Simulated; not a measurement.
One relaxed cell of LuBi$_{2}$BrO$_{4}$ at several levels

A database entry relaxed whole under r2SCAN at zero pressure (P4/mmm, No. 123):

```
CELL_PARAMETERS angstrom
3.84814 0.00000 0.00000
0.00000 3.84814 0.00000
0.00000 0.00000 9.23767
ATOMIC_POSITIONS crystal
Lu 0.00000 0.00000 0.00000
Bi 0.50000 0.50000 0.73373
Bi 0.50000 0.50000 0.26627
O 0.50000 0.00000 0.85463
O 0.00000 0.50000 0.85463
O 0.50000 0.00000 0.14537
O 0.00000 0.50000 0.14537
Br 0.00000 0.00000 0.50000
```

Single points on this cell with plane-wave PAW DFT (r2SCAN 500 eV, hybrids 420 eV; fermi-dirac occupations of width 0.020 eV; no moments): r2SCAN on a 8×8×4 Γ-centred mesh; r2SCAN with spin-orbit coupling on a 6×6×4 Γ-centred mesh; HSE06 on a 6×6×2 Γ-centred mesh; PBE0 on a 6×6×2 Γ-centred mesh.

Q: What does each level give for gap and charges?

A: The runs give:

| level | gap (eV), or kind | pressure (GPa) | Bader charge of Lu (e) | Bader charge of Bi (e) | Bader charge of O (e) | Bader charge of Br (e) |
| --- | --- | --- | --- | --- | --- | --- |
| r2SCAN | 1.89 | 0.0 | +2.27 | +1.86 | -1.32 | -0.72 |
| r2SCAN with spin-orbit coupling | 1.66 | 0.2 | +2.27 | +1.81 | -1.29 | -0.71 |
| HSE06 | 2.38 | -0.5 | +2.29 | +1.89 | -1.33 | -0.74 |
| PBE0 | 3.05 | -0.5 | +2.29 | +1.89 | -1.34 | -0.74 |

Under r2SCAN the gap is 1.89 eV, over mesh and band path. HSE06 moves it by +0.49 eV and PBE0 by +1.15 eV; PBE0 keeps its exact exchange at long range, which widens the gap over HSE06's by 0.67 eV on their common mesh. Spin-orbit coupling moves the r2SCAN gap by -0.23 eV, which the hybrid values lack.

Caveats: the relaxation kept the start's symmetry; HSE06 is read on its mesh and at the zone's corners, PBE0 on its mesh alone; hybrid pressures are good to a few tenths of a GPa; pressure is positive in compression.

Timing: 5 timed runs behind this (inputs of 8 atoms) took 54 s to 4.7 min of wall time each (median 1.9 min), on 2 threads of Intel Xeon Platinum 8488C (Sapphire Rapids). Launch command: `dft run input.yaml --threads 2 --pin off --max-ram 5632MiB --backend cpu --events-out ev --progress --plain --runs-dir out`. The hosts were shared, so the times are rough. The program was a development build.
